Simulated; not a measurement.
Input and command of a plane-wave DFT calculation:

```yaml
crystal:
  lattice:
    - [3.0089784487, 0.0, 0.0]
    - [0.0, 3.0089784487, 0.0]
    - [0.0, 0.0, 3.3550743429]
  atoms:
    - { symbol: Nb, position: [0.0, 0.0, 0.0] }
    - { symbol: Ru, position: [0.5, 0.5, 0.5] }
basis:
  ecutwfc: 420
kpoints:
  mp_grid: { grid: [14, 14, 12] }
hamiltonian:
  xc: pbesol
scf:
  occupations: { method: fermi_dirac, width: 0.15 }
output:
  forces: true
  stress: true
  eigenvalues: true
relax:
  adjacent_minimum: "off"
  f_tol: 0.001
  max_steps: 60
  cell: { stress_tol: 0.01, fix: [volume] }
```

```bash
dft run input.yaml --threads 1 --pin off --max-ram 3072MiB --backend cpu --events-out ev --progress --plain --runs-dir out
```

Processor: Arm Neoverse V2, 1 thread, on a host shared with other jobs.

**Question.** Estimate time, memory and problem size.

**Answer.** About 21 s on 1 thread of Arm Neoverse V2, with other jobs on the host, peak memory 0.41 GiB. It solves 19 bands at 252 k points (the mesh reduced by symmetry) with about 595 plane waves, in 22 SCF iterations over 3 ionic steps.
